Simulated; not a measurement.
## Point defect: O interstitial in BN

Computed with DFT PBE+D3(BJ), scalar-relativistic, plane waves, PAW. Settings: 420 eV cutoff, 2×2×2 k-mesh, shifted by half a step, Gaussian smearing of 0.01 eV, collinear spin in charge -1 alone.

Host crystal, relaxed:

```xyz
2
Lattice="0.0000 3.3395 2.1688 1.2538 0.0000 2.1688 1.2538 3.3395 0.0000" Properties=species:S:1:pos:R:3 pbc="T T T"
B     1.2538    3.3395    0.0005
N     1.2538    3.3395    2.8915
```

Supercell of 24 atoms, rows in host cell vectors: 3 -1 -2; -2 0 3; 0 -2 -1. Atoms relax at the host's cell from a start displaced at random by 0.06 Å near the defect, so other minima may exist. The cell is small, so energies carry finite-size errors of tenths of an eV. The host's Kohn–Sham gap is 3.54 eV. Atoms are taken from and returned to the elements' standard states. Charged cells are corrected for image charges with the computed static dielectric tensor (mean 5.4) and aligned with the host's potential at far atoms (alignment terms reach 1.37 eV; the program doubts the alignment in some charges, where it is up to 1.37 eV). No band-filling term is added, and the Fermi level counts from the host's valence band top.

Defect: O interstitial set at (0.562, 0.083, 0.875) of the host cell. In charges 0, -1, -2 some atom moved by up to 1.4 Å, so the relaxed defect can differ in kind from the start. Before relaxation its nearest neighbours are 1 N at 2.00 Å, 1 N at 2.01 Å, 1 B at 2.02 Å, 1 B at 2.03 Å, 1 B at 2.04 Å, 1 N at 2.07 Å, 1 N at 2.09 Å, 1 B at 2.10 Å.

| charge | E_f at the valence band top (eV) | over the neutral state (eV) | moment (μB) | largest move (Å) | atoms near the site |
| --- | --- | --- | --- | --- | --- |
| 0 | 1.61 | 0.00 | 0.00 | 1.12 | 1 B at 1.48 Å, 1 N at 1.53 Å |
| -1 | 3.14 | 1.53 | 1.00 | 1.12 | 2 B at 1.52 Å, 2 N at 2.14 Å, 2 N at 2.49 Å, 2 N at 2.54 Å |
| -2 | 5.63 | 4.02 | 0.00 | 1.43 | 2 B at 1.42 Å |

Among the charges computed the stable one is 0 at the valence band top, changing to -1 at 1.53 eV, changing to -2 at 2.48 eV. Other sites of the defect weren't tried.

Wall times, where recorded: PBE+D3(BJ) single point (24 atoms), 1.3 s on 4 threads of Arm Neoverse V2; PBE+D3(BJ) relaxation (3 runs, 25 atoms), 17 to 60 s each on 4 threads of Arm Neoverse V1. Launch command: `dft run input.yaml --threads 4 --pin off --max-ram 10240MiB --backend cpu --events-out ev --progress --plain --runs-dir out`. Each time covers all that its run computed. The machines were shared with other jobs. The program was a development build.
